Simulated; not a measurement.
The system is EuMg2Sb2.

```
Eu Sb Mg
1.0
     4.69500    0.00000    0.00000
    -2.34750    4.06599    0.00000
     0.00000    0.00000    7.72400
Eu Sb Mg
1 2 2
Direct
  0.00000 0.00000 0.00000
  0.33333 0.66667 0.25290
  0.66667 0.33333 0.74710
  0.66667 0.33333 0.36920
  0.33333 0.66667 0.63080
```

* Program: an electronic-structure code
* Task: relaxation of cell and atoms
* Functional: BLYP
* Dispersion: D4
* Potentials or basis: built-in PAW
* Cutoff: 420 eV (not typed: the program's choice for these potentials)
* k mesh: 7 × 7 × 4
* Occupations: fermi-dirac, width 0.05 eV
* Spin: collinear spin, ferromagnetic start
* Starting moments: [7.0, 0.0, 0.0, 0.0, 0.0] μB

At the start: volume 29.49 Å³/atom.

Question: Where does the relaxation end?

Answer: It ends after 4 steps and the volume is 28.79 Å³/atom (-2.4 %); space group P-3m1 (No. 164, to 0.05 Å); moment 7.00 μB per cell.

The path:
| step | energy change (eV) | largest force (eV/Å) | volume (Å³) |
| --- | --- | --- | --- |
| 1 | 0.0000 | 0.0343 | 147.45 |
| 2 | -0.0116 | 0.0237 | 143.49 |
| 3 | -0.0120 | 0.0081 | 143.95 |
| 4 | -0.0111 | 0.0080 | 143.95 |

Final structure:
```yaml
crystal:
  lattice:
    - [4.66869, 0.00000, 0.00000]
    - [-2.33434, 4.04320, 0.00000]
    - [0.00000, 0.00000, 7.62612]
  atoms:
    - { symbol: Eu, position: [0.00000, 0.00000, 0.00000] }
    - { symbol: Sb, position: [0.33333, 0.66667, 0.25174] }
    - { symbol: Sb, position: [0.66667, 0.33333, 0.74826] }
    - { symbol: Mg, position: [0.66667, 0.33333, 0.36964] }
    - { symbol: Mg, position: [0.33333, 0.66667, 0.63036] }
```

Caveat: the plane-wave basis is chosen anew once the cell has moved, so the energies of steps on either side of that aren't comparable; a cell with one magnetic atom can't hold antiferromagnetic order, which such compounds often take; without U or exact exchange the f levels are misplaced, which can close gaps and shift moments and volumes; the PAW data sets come from PBE, with cores solved anew for the run's functional, which leaves a small shift of forces and pressure.

The BLYP+D4 cell relaxation behind this (5 atoms in its input) took 40 s of wall time on 2 threads of Intel Xeon 6975P-C (Granite Rapids), with a peak memory of 0.69 GiB. Command: `dft run input.yaml --threads 2 --pin off --max-ram 5632MiB --backend cpu --events-out ev --progress --plain --runs-dir out`. The host was shared, so the time is rough. The program was a development build.
